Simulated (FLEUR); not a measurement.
# Ge2W (I4/mmm) in FLEUR: further runs, part 2 of 2

FLEUR MaX-R8.1 (later development tree). Earlier steps stand in the parts before.

### Step 3. Equation of state, r2SCAN, 14.15 Å³/atom (volume scaled by 0.94)

Changes to inp.xml since step 2:

```diff
@@ -6,3 +6,3 @@
    <calculationSetup>
-      <cutoffs Kmax="4.12" Gmax="12.8" GmaxXC="12.8" numbands="0"/>
+      <cutoffs Kmax="4.26" Gmax="13.2" GmaxXC="13.2" numbands="0"/>
       <scfLoop itmax="80" minDistance="0.0001" maxIterBroyd="30" imix="Anderson" alpha="0.05" precondParam="0.0" spinf="2.0" sdNocoIR="T"/>
@@ -27,3 +27,3 @@
       <xi:include xmlns:xi="http://www.w3.org/2001/XInclude" href="sym.xml"> </xi:include>
-      <bulkLattice scale="1.0">
+      <bulkLattice scale="0.9795861087">
          <bravaisMatrix>
@@ -37,3 +37,3 @@
       <species name="Tungsten (W)" element="W" atomicNumber="74">
-         <mtSphere radius="2.38" gridPoints="787" logIncrement="0.017"/>
+         <mtSphere radius="2.31" gridPoints="787" logIncrement="0.017"/>
          <atomicCutoffs lmax="10" lnonsphr="10"/>
@@ -52,3 +52,3 @@
       <species name="Germanium (Ge)" element="Ge" atomicNumber="32">
-         <mtSphere radius="2.38" gridPoints="787" logIncrement="0.016"/>
+         <mtSphere radius="2.3" gridPoints="787" logIncrement="0.016"/>
          <atomicCutoffs lmax="10" lnonsphr="10"/>
```

Potentials or basis: all-electron, FLAPW.

The run is started by

```bash
> inpgen -f crystal.txt -profile fastHighL
> # inp.xml edited to the form shown
> fleur_MPI
```

What it wrote:

```text
Welcome to FLEUR        (www.flapw.de)
      MaX-Release 8.1          (www.max-centre.eu)
 func_ids         498         497         498         497
 MetaGGA potential functional detected - V_tau will be computed
 Auxiliary Potential for radial basis: exchange=         117  correlation=         130
The functional 'Re-regularized SCAN exchange by Furness et al' is an exchange functional, it belongs to the 'MGGA' family and is defined in the reference(s):
[1] J. W. Furness, A. D. Kaplan, J. Ning, J. P. Perdew, and J. Sun.,  J. Phys. Chem. Lett. 11, 8208-8215 (2020)
[2] J. W. Furness, A. D. Kaplan, J. Ning, J. P. Perdew, and J. Sun.,  J. Phys. Chem. Lett. 11, 9248-9248 (2020)
The functional 'Re-regularized SCAN correlation by Furness et al' is a correlation functional, it belongs to the 'MGGA' family and is defined in the reference(s):
[1] J. W. Furness, A. D. Kaplan, J. Ning, J. P. Perdew, and J. Sun.,  J. Phys. Chem. Lett. 11, 8208-8215 (2020)
[2] J. W. Furness, A. D. Kaplan, J. Ning, J. P. Perdew, and J. Sun.,  J. Phys. Chem. Lett. 11, 9248-9248 (2020)
 Using same functional for VXC and EXC

 ========== k-point set info ==========
 Selected k-point list: default-1
 k-point list type: mesh
 11 x 11 x 11
 Number of k points: 126

 ------------Calculation Setup---------------------------
 Number of MPI-tasks      :            1
 Number of PE/node        :            1
 Number of OMP-threads    :            1
 Most efficient MPI parallelization for:
           1           2           3           6           7           9          14          18          21          42          63         126
 Additional eigenvalue parallelization possible
 Number of basis functions:          509
 Approximate size of matrices (H+S) per k-point:         0.004 GB
 --------------------------------------------------------
The functional 'Hammer, Hansen, and Norskov' is an exchange functional, it belongs to the 'GGA' family and is defined in the reference(s):
[... 6 lines left out ...]
 Reset of history
 Reset of history
 Iteration:     1   Distance:      41.07931298 me/bohr^3
The functional 'Hammer, Hansen, and Norskov' is an exchange functional, it belongs to the 'GGA' family and is defined in the reference(s):
[1] B. Hammer, L. B. Hansen, and J. K. Nørskov.,  Phys. Rev. B 59, 7413 (1999)
The functional 'Perdew, Burke & Ernzerhof' is a correlation functional, it belongs to the 'GGA' family and is defined in the reference(s):
[1] J. P. Perdew, K. Burke, and M. Ernzerhof.,  Phys. Rev. Lett. 77, 3865 (1996)
[2] J. P. Perdew, K. Burke, and M. Ernzerhof.,  Phys. Rev. Lett. 78, 1396 (1997)
 Using same functional for VXC and EXC
 Iteration:     2   Distance:      38.94797242 me/bohr^3
The functional 'Hammer, Hansen, and Norskov' is an exchange functional, it belongs to the 'GGA' family and is defined in the reference(s):
[1] B. Hammer, L. B. Hansen, and J. K. Nørskov.,  Phys. Rev. B 59, 7413 (1999)
The functional 'Perdew, Burke & Ernzerhof' is a correlation functional, it belongs to the 'GGA' family and is defined in the reference(s):
[1] J. P. Perdew, K. Burke, and M. Ernzerhof.,  Phys. Rev. Lett. 77, 3865 (1996)
[2] J. P. Perdew, K. Burke, and M. Ernzerhof.,  Phys. Rev. Lett. 78, 1396 (1997)
 Using same functional for VXC and EXC
 Iteration:     3   Distance:      36.96947703 me/bohr^3
The functional 'Hammer, Hansen, and Norskov' is an exchange functional, it belongs to the 'GGA' family and is defined in the reference(s):
[1] B. Hammer, L. B. Hansen, and J. K. Nørskov.,  Phys. Rev. B 59, 7413 (1999)
The functional 'Perdew, Burke & Ernzerhof' is a correlation functional, it belongs to the 'GGA' family and is defined in the reference(s):
[1] J. P. Perdew, K. Burke, and M. Ernzerhof.,  Phys. Rev. Lett. 77, 3865 (1996)
[2] J. P. Perdew, K. Burke, and M. Ernzerhof.,  Phys. Rev. Lett. 78, 1396 (1997)
 Using same functional for VXC and EXC
 Iteration:     4   Distance:       3.27092605 me/bohr^3
The functional 'Hammer, Hansen, and Norskov' is an exchange functional, it belongs to the 'GGA' family and is defined in the reference(s):
[1] B. Hammer, L. B. Hansen, and J. K. Nørskov.,  Phys. Rev. B 59, 7413 (1999)
The functional 'Perdew, Burke & Ernzerhof' is a correlation functional, it belongs to the 'GGA' family and is defined in the reference(s):
[1] J. P. Perdew, K. Burke, and M. Ernzerhof.,  Phys. Rev. Lett. 77, 3865 (1996)
[2] J. P. Perdew, K. Burke, and M. Ernzerhof.,  Phys. Rev. Lett. 78, 1396 (1997)
 Using same functional for VXC and EXC
 Iteration:     5   Distance:       1.60529353 me/bohr^3
The functional 'Hammer, Hansen, and Norskov' is an exchange functional, it belongs to the 'GGA' family and is defined in the reference(s):
[1] B. Hammer, L. B. Hansen, and J. K. Nørskov.,  Phys. Rev. B 59, 7413 (1999)
The functional 'Perdew, Burke & Ernzerhof' is a correlation functional, it belongs to the 'GGA' family and is defined in the reference(s):
[1] J. P. Perdew, K. Burke, and M. Ernzerhof.,  Phys. Rev. Lett. 77, 3865 (1996)
[2] J. P. Perdew, K. Burke, and M. Ernzerhof.,  Phys. Rev. Lett. 78, 1396 (1997)
 Using same functional for VXC and EXC
 Iteration:     6   Distance:       1.28400173 me/bohr^3
The functional 'Hammer, Hansen, and Norskov' is an exchange functional, it belongs to the 'GGA' family and is defined in the reference(s):
[1] B. Hammer, L. B. Hansen, and J. K. Nørskov.,  Phys. Rev. B 59, 7413 (1999)
The functional 'Perdew, Burke & Ernzerhof' is a correlation functional, it belongs to the 'GGA' family and is defined in the reference(s):
[1] J. P. Perdew, K. Burke, and M. Ernzerhof.,  Phys. Rev. Lett. 77, 3865 (1996)
[2] J. P. Perdew, K. Burke, and M. Ernzerhof.,  Phys. Rev. Lett. 78, 1396 (1997)
 Using same functional for VXC and EXC
 Iteration:     7   Distance:       0.58433704 me/bohr^3
The functional 'Hammer, Hansen, and Norskov' is an exchange functional, it belongs to the 'GGA' family and is defined in the reference(s):
[1] B. Hammer, L. B. Hansen, and J. K. Nørskov.,  Phys. Rev. B 59, 7413 (1999)
The functional 'Perdew, Burke & Ernzerhof' is a correlation functional, it belongs to the 'GGA' family and is defined in the reference(s):
[1] J. P. Perdew, K. Burke, and M. Ernzerhof.,  Phys. Rev. Lett. 77, 3865 (1996)
[2] J. P. Perdew, K. Burke, and M. Ernzerhof.,  Phys. Rev. Lett. 78, 1396 (1997)
 Using same functional for VXC and EXC
 Iteration:     8   Distance:       0.11141144 me/bohr^3
The functional 'Hammer, Hansen, and Norskov' is an exchange functional, it belongs to the 'GGA' family and is defined in the reference(s):
[1] B. Hammer, L. B. Hansen, and J. K. Nørskov.,  Phys. Rev. B 59, 7413 (1999)
The functional 'Perdew, Burke & Ernzerhof' is a correlation functional, it belongs to the 'GGA' family and is defined in the reference(s):
[1] J. P. Perdew, K. Burke, and M. Ernzerhof.,  Phys. Rev. Lett. 77, 3865 (1996)
[2] J. P. Perdew, K. Burke, and M. Ernzerhof.,  Phys. Rev. Lett. 78, 1396 (1997)
 Using same functional for VXC and EXC
 Iteration:     9   Distance:       0.10673876 me/bohr^3
[... 8 lines left out ...]
[1] B. Hammer, L. B. Hansen, and J. K. Nørskov.,  Phys. Rev. B 59, 7413 (1999)
The functional 'Perdew, Burke & Ernzerhof' is a correlation functional, it belongs to the 'GGA' family and is defined in the reference(s):
[1] J. P. Perdew, K. Burke, and M. Ernzerhof.,  Phys. Rev. Lett. 77, 3865 (1996)
[2] J. P. Perdew, K. Burke, and M. Ernzerhof.,  Phys. Rev. Lett. 78, 1396 (1997)
 Using same functional for VXC and EXC
 Iteration:    11   Distance:       0.01090878 me/bohr^3
The functional 'Hammer, Hansen, and Norskov' is an exchange functional, it belongs to the 'GGA' family and is defined in the reference(s):
[1] B. Hammer, L. B. Hansen, and J. K. Nørskov.,  Phys. Rev. B 59, 7413 (1999)
The functional 'Perdew, Burke & Ernzerhof' is a correlation functional, it belongs to the 'GGA' family and is defined in the reference(s):
[1] J. P. Perdew, K. Burke, and M. Ernzerhof.,  Phys. Rev. Lett. 77, 3865 (1996)
[2] J. P. Perdew, K. Burke, and M. Ernzerhof.,  Phys. Rev. Lett. 78, 1396 (1997)
 Using same functional for VXC and EXC
 Iteration:    12   Distance:       0.00962949 me/bohr^3
The functional 'Hammer, Hansen, and Norskov' is an exchange functional, it belongs to the 'GGA' family and is defined in the reference(s):
[1] B. Hammer, L. B. Hansen, and J. K. Nørskov.,  Phys. Rev. B 59, 7413 (1999)
The functional 'Perdew, Burke & Ernzerhof' is a correlation functional, it belongs to the 'GGA' family and is defined in the reference(s):
[1] J. P. Perdew, K. Burke, and M. Ernzerhof.,  Phys. Rev. Lett. 77, 3865 (1996)
[2] J. P. Perdew, K. Burke, and M. Ernzerhof.,  Phys. Rev. Lett. 78, 1396 (1997)
 Using same functional for VXC and EXC
 Iteration:    13   Distance:       0.00238951 me/bohr^3
The functional 'Hammer, Hansen, and Norskov' is an exchange functional, it belongs to the 'GGA' family and is defined in the reference(s):
[1] B. Hammer, L. B. Hansen, and J. K. Nørskov.,  Phys. Rev. B 59, 7413 (1999)
The functional 'Perdew, Burke & Ernzerhof' is a correlation functional, it belongs to the 'GGA' family and is defined in the reference(s):
[1] J. P. Perdew, K. Burke, and M. Ernzerhof.,  Phys. Rev. Lett. 77, 3865 (1996)
[2] J. P. Perdew, K. Burke, and M. Ernzerhof.,  Phys. Rev. Lett. 78, 1396 (1997)
 Using same functional for VXC and EXC
 Iteration:    14   Distance:       0.00060007 me/bohr^3
The functional 'Hammer, Hansen, and Norskov' is an exchange functional, it belongs to the 'GGA' family and is defined in the reference(s):
[1] B. Hammer, L. B. Hansen, and J. K. Nørskov.,  Phys. Rev. B 59, 7413 (1999)
The functional 'Perdew, Burke & Ernzerhof' is a correlation functional, it belongs to the 'GGA' family and is defined in the reference(s):
[1] J. P. Perdew, K. Burke, and M. Ernzerhof.,  Phys. Rev. Lett. 77, 3865 (1996)
[2] J. P. Perdew, K. Burke, and M. Ernzerhof.,  Phys. Rev. Lett. 78, 1396 (1997)
 Using same functional for VXC and EXC
 Iteration:    15   Distance:       0.00053761 me/bohr^3
The functional 'Hammer, Hansen, and Norskov' is an exchange functional, it belongs to the 'GGA' family and is defined in the reference(s):
[1] B. Hammer, L. B. Hansen, and J. K. Nørskov.,  Phys. Rev. B 59, 7413 (1999)
The functional 'Perdew, Burke & Ernzerhof' is a correlation functional, it belongs to the 'GGA' family and is defined in the reference(s):
[1] J. P. Perdew, K. Burke, and M. Ernzerhof.,  Phys. Rev. Lett. 77, 3865 (1996)
[2] J. P. Perdew, K. Burke, and M. Ernzerhof.,  Phys. Rev. Lett. 78, 1396 (1997)
 Using same functional for VXC and EXC
 Iteration:    16   Distance:       0.00004136 me/bohr^3

 ********************************************************************
 Run finished successfully
 Stop message:
   all done
 ********************************************************************
```

It took 14 min on 1 thread of Intel Xeon at 2.50GHz (Skylake/Cascade Lake), shared host; peak memory 0.13 GiB.

Results:

```yaml
Free_energy: -554114.5045 eV
Band_gap_on_the_k_mesh: none (metal or under the smearing width)
Valence_electrons_inside_the_program's_atomic_spheres: W 25.42; Ge 20.53 (radii W 2.31, Ge 2.3 bohr)
```

Caveat: the meta-GGA is that of a development version, with a GGA for the radial functions and cores and without core tails.

### Step 4. Equation of state, r2SCAN, 14.45 Å³/atom (volume scaled by 0.96)

Changes to inp.xml since step 3:

```diff
@@ -27,3 +27,3 @@
       <xi:include xmlns:xi="http://www.w3.org/2001/XInclude" href="sym.xml"> </xi:include>
-      <bulkLattice scale="0.9795861087">
+      <bulkLattice scale="0.9864848297">
          <bravaisMatrix>
```

The run is started by

```bash
> inpgen -f crystal.txt -profile fastHighL
> # inp.xml edited to the form shown
> fleur_MPI
```

Run time: 14 min. Hardware: 1 thread of Intel Xeon at 2.50GHz (Skylake/Cascade Lake), shared host; peak memory 0.13 GiB.

It converged, with:

- Free energy: -554114.5639 eV
- Band gap on the k mesh: none (metal or under the smearing width)
- Valence electrons inside the program's atomic spheres: W 25.38; Ge 20.49 (radii W 2.31, Ge 2.3 bohr)

Caveat: the meta-GGA is that of a development version, with a GGA for the radial functions and cores and without core tails.

### Step 5. Equation of state, r2SCAN, 15.05 Å³/atom

Changes to inp.xml since step 4:

```diff
@@ -27,3 +27,3 @@
       <xi:include xmlns:xi="http://www.w3.org/2001/XInclude" href="sym.xml"> </xi:include>
-      <bulkLattice scale="0.9864848297">
+      <bulkLattice scale="1.0000000000">
          <bravaisMatrix>
```

The run is started by

```bash
> inpgen -f crystal.txt -profile fastHighL
> # inp.xml edited to the form shown
> fleur_MPI
```

Wall time 15 min (1 thread of Intel Xeon at 2.50GHz (Skylake/Cascade Lake), shared host); peak memory 0.13 GiB.

It converged, with:

```
Free energy                                           : -554114.6041 eV
Band gap on the k mesh                                : none (metal or under the smearing width)
Valence electrons inside the program's atomic spheres : W 25.32; Ge 20.43 (radii W 2.31, Ge 2.3 bohr)
```

Caveat: the meta-GGA is that of a development version, with a GGA for the radial functions and cores and without core tails.

### Step 6. Equation of state, r2SCAN, 15.65 Å³/atom (volume scaled by 1.04)

Changes to inp.xml since step 5:

```diff
@@ -27,3 +27,3 @@
       <xi:include xmlns:xi="http://www.w3.org/2001/XInclude" href="sym.xml"> </xi:include>
-      <bulkLattice scale="1.0000000000">
+      <bulkLattice scale="1.0131594038">
          <bravaisMatrix>
```

Potentials or basis: all-electron, FLAPW.

The run is started by

```bash
> inpgen -f crystal.txt -profile fastHighL
> # inp.xml edited to the form shown
> fleur_MPI
```

It took 14 min on 1 thread of Intel Xeon at 2.50GHz (Skylake/Cascade Lake), shared host; peak memory 0.13 GiB.

The run converged. Its results:

- Free energy: -554114.5573 eV
- Band gap on the k mesh: none (metal or under the smearing width)
- Valence electrons inside the program's atomic spheres: W 25.26; Ge 20.38 (radii W 2.31, Ge 2.3 bohr)

Caveat: the meta-GGA is that of a development version, with a GGA for the radial functions and cores and without core tails.

### Step 7. Equation of state, r2SCAN, 15.95 Å³/atom (volume scaled by 1.06)

Changes to inp.xml since step 6:

```diff
@@ -27,3 +27,3 @@
       <xi:include xmlns:xi="http://www.w3.org/2001/XInclude" href="sym.xml"> </xi:include>
-      <bulkLattice scale="1.0131594038">
+      <bulkLattice scale="1.0196128224">
          <bravaisMatrix>
```

The run is started by

```bash
> inpgen -f crystal.txt -profile fastHighL
> # inp.xml edited to the form shown
> fleur_MPI
```

It took 14 min on 1 thread of Intel Xeon at 2.50GHz (Skylake/Cascade Lake), shared host; peak memory 0.14 GiB.

It converged, with:

```
Free energy                                           : -554114.5071 eV
Band gap on the k mesh                                : none (metal or under the smearing width)
Valence electrons inside the program's atomic spheres : W 25.24; Ge 20.35 (radii W 2.31, Ge 2.3 bohr)
```

Caveat: the meta-GGA is that of a development version, with a GGA for the radial functions and cores and without core tails.

### Step 8. Equation of state, r2SCAN

Potentials or basis: all-electron, FLAPW.

No new run: the results of the series are fitted here.

Results:

```
Equilibrium volume                        : 15.00 Å³/atom
Bulk modulus at fixed shape and positions : 195 GPa
```

Energy against volume, from the lowest point:
| volume (Å³/atom) | energy (meV/atom) |
| --- | --- |
| 14.146 | 33.20 |
| 14.447 | 13.38 |
| 15.049 | 0.00 |
| 15.651 | 15.59 |
| 15.952 | 32.33 |

Caveat: the meta-GGA is that of a development version, with a GGA for the radial functions and cores and without core tails; the cell was scaled at fixed shape and fractional positions, which overstates the stiffness of a crystal with free parameters, most of all of layers and chains. The run has no spin-orbit coupling, so splittings on W are missing.
